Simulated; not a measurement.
HfTe2 under changes of volume

One of the cells (32.358 Å³/atom); the others are scaled copies at fixed shape and fractional positions:

```
Hf Te
1.0
     3.99240    0.00000    0.00000
    -1.99620    3.45752    0.00000
     0.00000    0.00000    7.03236
Hf Te
1 2
Direct
  0.00000 0.00000 0.00000
  0.66667 0.33333 0.75270
  0.33333 0.66667 0.24730
```

The cell is a database's computed one.

| Property | Result |
| --- | --- |
| Program | unnamed code |
| Functional | PBE |
| Potentials or basis | PseudoDojo stringent (PBE files) |
| Cutoff | 1796 eV |
| Density cutoff | 7184 eV |
| k mesh | 8 × 8 × 4 |
| Occupations | fermi-dirac, width 0.05 eV |
| Spin | no spin polarisation |

```csv
volume (Å³/atom),energy over the lowest point (meV/atom),pressure (GPa),largest force (eV/Å)
30.416,33.10,4.9,0.918
31.063,16.38,3.4,0.668
31.711,?,?,?
32.358,0.37,0.7,0.220
33.005,0.00,-0.5,0.018
33.652,4.06,-1.5,0.171
34.299,12.09,-2.4,0.348
```

Problem. What does the run at 31.711 Å³/atom give?

Solution. Energy over the lowest point 5.65 meV/atom; pressure 2.0 GPa; largest force 0.436 eV/Å.

Worked out: A Birch-Murnaghan fit of order 3 (a polynomial in V^(-2/3)) to the other rows has its minimum at 32.73 Å³/atom with B0 = V·E''(V) = 58 GPa and B' = 4.2 at fixed shape and positions, which overstates the stiffness. It gives 5.65 meV/atom at 31.711 Å³/atom, against the run's 5.65, and -dE/dV = 2.0 GPa, against 2.0.

Energies are extrapolated to zero smearing.

Caveats: this functional lacks dispersion, which binds the layers, so the pressure and a relaxed spacing across them are unreliable.

Cost: 7 timed runs behind this (PBE single point; inputs of 3 atoms) took 33 to 58 s of wall time each (median 38 s), on 2 threads of Arm Neoverse V1. Launch command: `dft run input.yaml --threads 2 --pin off --max-ram 5120MiB --backend cpu --events-out ev --progress --plain --runs-dir out`. The hosts were shared, and the program was a development build.
